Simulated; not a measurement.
Will it converge? CdWO$_{4}$

System: CdWO$_{4}$, an experimental structure (space group P2/c); the cell holds 12 atoms. Sizeable forces remain on the atoms, so the positions aren't those of the computed minimum. Source: COD entry 1520645, which need not be the ambient phase.

```yaml
crystal:
  lattice:
    - [5.04000, 0.00000, 0.00000]
    - [0.00000, 5.87010, 0.00000]
    - [-0.13096, 0.00000, 5.08241]
  atoms:
    - { symbol: W, position: [0.00000, 0.17855, 0.25000] }
    - { symbol: W, position: [0.00000, 0.82145, 0.75000] }
    - { symbol: Cd, position: [0.50000, 0.69729, 0.25000] }
    - { symbol: Cd, position: [0.50000, 0.30271, 0.75000] }
    - { symbol: O, position: [0.20180, 0.09550, 0.95040] }
    - { symbol: O, position: [0.79820, 0.09550, 0.54960] }
    - { symbol: O, position: [0.79820, 0.90450, 0.04960] }
    - { symbol: O, position: [0.20180, 0.90450, 0.45040] }
    - { symbol: O, position: [0.24200, 0.37030, 0.38390] }
    - { symbol: O, position: [0.75800, 0.37030, 0.11610] }
    - { symbol: O, position: [0.75800, 0.62970, 0.61610] }
    - { symbol: O, position: [0.24200, 0.62970, 0.88390] }
```

Site labels below count the atoms in this order, from 1.

All numbers below come from a development build ahead of 0.2.0, DFT, PBE+U, PAW, plane waves, scalar-relativistic.

```yaml
Hubbard_term_Dudarev_form: U − J = 6.2 eV on W d, on Löwdin-orthonormalised all-electron atomic orbitals
Plane-wave_cutoff: 420 eV
k-point_mesh: 4×4×4 (Γ-centred)
Occupations: Fermi–Dirac smearing, 0.05 eV
Spin: collinear, starting moments W1 1.00, W2 1.00 μB
```

The starting density is a sum of atomic densities. β is the mixing step of the charge; the magnetisation has a step of its own, which the program sets unless it is named.

Only one magnetic start was run, with no search, so the state need not be the lowest.

Default run: converged in 17 iterations, non-magnetic, a gap of 3.34 eV on the k-mesh. The search for lower states is off, and runs that name a mixer don't switch to direct minimisation.

(1) Outcome with density-residual threshold 1e-2 eV?

(2) Change to iteration limit 5. Does it converge, and to what?

(3) Change to cold smearing, width 0.3 eV (limit 50 iterations). Does it converge, and to what?

(4) Outcome with linear mixing, β 0.7, no preconditioner (limit 50 iterations)?

(5) Rank these settings by the iterations they needed, fewest first.
A. Broyden, β 1.0, history 16, no preconditioner
B. direct minimisation
C. 2 bands beyond the filled ones
D. Broyden, β 0.4, magnetisation mixing 0.4

Results:

(1) Converged in 16 iterations: the same free energy, the program's other tests kept it going past the loose threshold.

(2) Not converged after 5 iterations. The run is cut off after 5 iterations, too early to settle (residual 4.2e+01 eV at the start, 1.5e-01 eV at the end).

(3) Converged in 16 iterations: free energy unchanged, zero-width estimate unchanged.

(4) Cut off at the time limit after 31 iterations. The run falls into a cycle of 2 steps and the residual stays around 3e+04 eV: the energy estimate swings by 2600 eV, as each step overshoots and the next one undoes it.

(5) B (14), D (15), C (17), A (19).

Time and hardware: 9 timed runs behind this (inputs of 12 atoms; 2 unconverged or failed) lasted 17 s to 12 min of wall time each (median 48 s), on 2 threads of Arm Neoverse V2. Launch command: `dft run input.yaml --threads 2 --pin off --max-ram 5120MiB --backend cpu --events-out ev --progress --plain --runs-dir out`. The hosts were shared, so the times are rough.
